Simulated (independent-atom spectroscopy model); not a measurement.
Microprobe k-ratios of Li₂GeTeO₆

Material: Li₂GeTeO₆, density 4.985 g/cm³ (from a cell in the Crystallography Open Database). k-ratios are calculated against notional pure-element standards by Monte Carlo with 8000 tracks; absorption is included, secondary fluorescence is not, and H to Be give no line. Absorption of lines under 1 keV comes from tables that are poor there, so their k-ratios are uncertain by tens of per cent; lines near an edge of the matrix are ill-defined too.

Beam 15 keV at normal incidence, take-off angle 52.5°.

```
 line  mass share (%)  k-ratio  k / mass fraction  escaping fraction  mean depth (nm)
Ge Lα            23.4    0.139               0.59               0.49              370
Te Lα            41.2    0.341               0.83               0.94              310
 O Kα            31.0    0.262               0.85               0.50              390
```

Run: 0.42 s of CPU time on 1 thread of Intel(R) Xeon(R) Processor @ 2.60GHz (shared host), peak memory 0.87 GiB. The time includes the standards where they had not yet been cached.
